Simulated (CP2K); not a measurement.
TiRh under changes of volume

One of the cells (15.116 Å³/atom); the others are scaled copies at fixed shape and fractional positions:

```
Rh Ti
1.0
     3.11520    0.00000    0.00000
     0.00000    3.11520    0.00000
     0.00000    0.00000    3.11520
Rh Ti
1 1
Direct
  0.00000 0.00000 0.00000
  0.50000 0.50000 0.50000
```

The cell comes from a database or a generator and needn't be the stable form of this composition.

* Program: CP2K 2026.2
* Functional: LDA
* Potentials or basis: GTH_POTENTIALS Rh GTH-PADE-q17, Ti GTH-PADE-q12; TZVP-MOLOPT-PBE-GTH basis
* Density cutoff: 6123 eV
* k mesh: 9 × 9 × 9
* Occupations: fermi-dirac, width 0.01 eV
* Spin: no spin polarisation

```csv
volume (Å³/atom),energy over the lowest point (meV/atom),pressure (GPa)
14.209,0.00,-3.9
14.511,11.22,-7.9
14.813,29.69,-11.6
15.116,54.68,-14.8
15.418,85.50,-17.8
15.720,121.51,-20.4
16.023,?,?
```

Task: What does the run at 16.023 Å³/atom give?

Result: Energy over the lowest point 162.15 meV/atom; pressure -22.7 GPa.

Worked out: A Birch-Murnaghan fit of order 3 (a polynomial in V^(-2/3)) to the other rows has its minimum at 13.95 Å³/atom, just outside them, with B0 = V·E''(V) = 216 GPa and B' = 4.0. It gives 162.39 meV/atom at 16.023 Å³/atom, against the run's 162.15, and -dE/dV = -22.8 GPa, against -22.7.

Energies are extrapolated to zero smearing.

Caveats: the basis of atomic orbitals isn't converged, which shifts pressures, moduli and gaps.

Cost: 7 timed runs behind this (LDA single point; inputs of 2 atoms) took 95 s to 2.1 min of wall time each (median 2 min), on one thread of Arm Neoverse V2. Launch command: `OMP_NUM_THREADS=1 cp2k.psmp -i tirh_eos.inp -o tirh_eos.out`. The hosts were shared with other jobs, which can slow a run.
